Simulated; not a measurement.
Debugging an equation of state with a fit of MgS, space group F-43m (unnamed code's Python interface).

Script `mgs_eos.py`:
```python
"""Equation of state of MgS."""

import dft as az
import numpy as np
from pymatgen.analysis.eos import EOS

CUTOFF = 530
FILLING = "Fixed"
KMESH = (5, 5, 5)

VECTORS = np.array([
    [0.0, 2.83312005, 2.83312005],
    [2.83312005, 0.0, 2.83312005],
    [2.83312005, 2.83312005, 0.0],
])
SITES = [
    ("Mg", [0.0, 0.0, 0.0]),
    ("S", [0.75, 0.75, 0.75]),
]


def on_lattice(cell):
    crystal = az.Crystal(lattice=az.Lattice.of(cell))
    for symbol, position in SITES:
        crystal = crystal.atom(symbol, position)
    return crystal

# scale the volume, keep shape and fractions
volumes, energies = [], []
for scale in np.linspace(0.88, 1.12, 7):
    cell = VECTORS * scale ** (1 / 3)
    calc = (
        on_lattice(cell).calculation()
        .functional(az.Functional.R2SCAN)
        .basis(CUTOFF)
        .occupations(FILLING)
        .kpoints(*KMESH)
    )
    report = calc.run(threads=1, backend="cpu").report()
    volumes.append(abs(np.linalg.det(cell)) / len(SITES))
    energies.append(report["free_energy_ev"] / len(SITES))
    print(f"V = {volumes[-1]:8.4f} A^3/atom  F = {energies[-1]:.5f} eV/atom")

for form in ["pourier_tarantola", "vinet"]:
    fit = EOS(eos_name=form).fit(volumes, energies)
    print(f"{form:18s} V0 {fit.v0:8.4f} A^3/atom  B0 {fit.b0_GPa:7.1f} GPa  B1 {fit.b1:5.2f}")
```

```console
$ python mgs_eos.py
Traceback (most recent call last):
  File "mgs_eos.py", line 39, in <module>
    report = calc.run(threads=1, backend="cpu").report()
TypeError: 'dict' object is not callable
```

Find the fault and give the corrected script.

The fault: report is a dict, not a method. The correction:

```diff
--- before
+++ after
@@ -38,3 +38,3 @@
     )
-    report = calc.run(threads=1, backend="cpu").report()
+    report = calc.run(threads=1, backend="cpu").report
     volumes.append(abs(np.linalg.det(cell)) / len(SITES))
```

The mended script runs so:

```console
$ python mgs_eos.py
V =  20.0114 A^3/atom  F = -1417.68278 eV/atom
V =  20.9210 A^3/atom  F = -1417.72624 eV/atom
V =  21.8306 A^3/atom  F = -1417.74935 eV/atom
V =  22.7402 A^3/atom  F = -1417.75591 eV/atom
V =  23.6498 A^3/atom  F = -1417.74891 eV/atom
V =  24.5595 A^3/atom  F = -1417.73083 eV/atom
V =  25.4691 A^3/atom  F = -1417.70369 eV/atom
pourier_tarantola  V0  22.6945 A^3/atom  B0    60.1 GPa  B1  4.03
vinet              V0  22.6946 A^3/atom  B0    60.0 GPa  B1  4.03
```

Absolute energies stand on the zero of these potentials, so only differences at equal settings mean something. The structure comes from a database of computed cells and needn't be a stable or known phase. Timing: 13 s on 1 thread of Intel(R) Xeon(R) Platinum 8223CL CPU @ 3.00GHz (Skylake/Cascade Lake), on a shared host, peak memory 0.55 GiB.

(Lines on the test bed's own set-up are left out of the output.)
